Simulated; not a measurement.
Runs of the program on CdTe. Symmetry: F-43m, No. 216, cubic system. Conventional cell: a = 6.410 Å, b = 6.410 Å, c = 6.410 Å, α = 90.00°, β = 90.00°, γ = 90.00°. Te (site symmetry -43m) is surrounded by 4 Cd at 2.78 Å. Around Cd (site symmetry -43m) lie 4 Te at 2.78 Å.

```csv
task,level,potentials or basis,spin,cell,k mesh,cutoff (eV),smearing,basis error allowed,other keys,gap on the mesh (eV),pressure (GPa)
single point,r2SCAN+rVV10,all-electron PAW datasets made for the crystal,off,as given,7 × 7 × 7,240,tetrahedron,-,-,(b),(a)
single point,RPBE+D3(BJ)+ATM,"all-electron LAPW, scalar-relativistic","non-collinear, random start",volume scaled by 1.15,5 × 5 × 5,231,gaussian 0.1 eV,0.001 eV/atom,-,0.61,-6.9
relaxation of the atoms,RPBE-LYP,"all-electron LAPW, inner shells corrected to Dirac's equation",off,atoms relaxed from: cell strained at random at fixed volume,5 × 5 × 5,-,gaussian 0.05 eV,0.002 eV/atom,-,0.78,8.7
atomic charges,PBE exchange only,"all-electron LAPW, relativistic spinors","SOC, no magnetisation",as given,5 × 5 × 5,220,fermi-dirac 0.01 eV,0.001 eV/atom,basis.ecutwfc = 220,0.55,11.5
```

Q: Estimate the missing entries.

A: (a) 2.4; (b) 1.35.

Caveats: spin-orbit coupling is left out, which moves the levels of the heavy elements (some runs); with tetrahedron occupations forces and stress needn't match the slope of the energy (some runs); the starting moments weren't kept (some runs); an odd mesh through Γ misses points on the zone boundary, where band edges often lie (some runs).

A k mesh can miss the band edges, and rows without SOC leave out spin-orbit coupling on Cd, Te.

The runs don't all hold the same shells in valence.

Runs at the PBE level aren't shown here.

Timing: 4 timed runs behind this (inputs of 2 atoms) needed 19 to 65 s of wall time each, on one thread of Intel Xeon 6975P-C (Granite Rapids) or Intel Xeon Platinum 8259CL (Skylake/Cascade Lake). Among them: RPBE-LYP relaxation, 65 s. Launch command: `dft run input.yaml --threads 1 --pin off --max-ram 2560MiB --backend cpu --events-out ev --progress --plain --runs-dir out`. The hosts were shared with other jobs. The program was a development build.
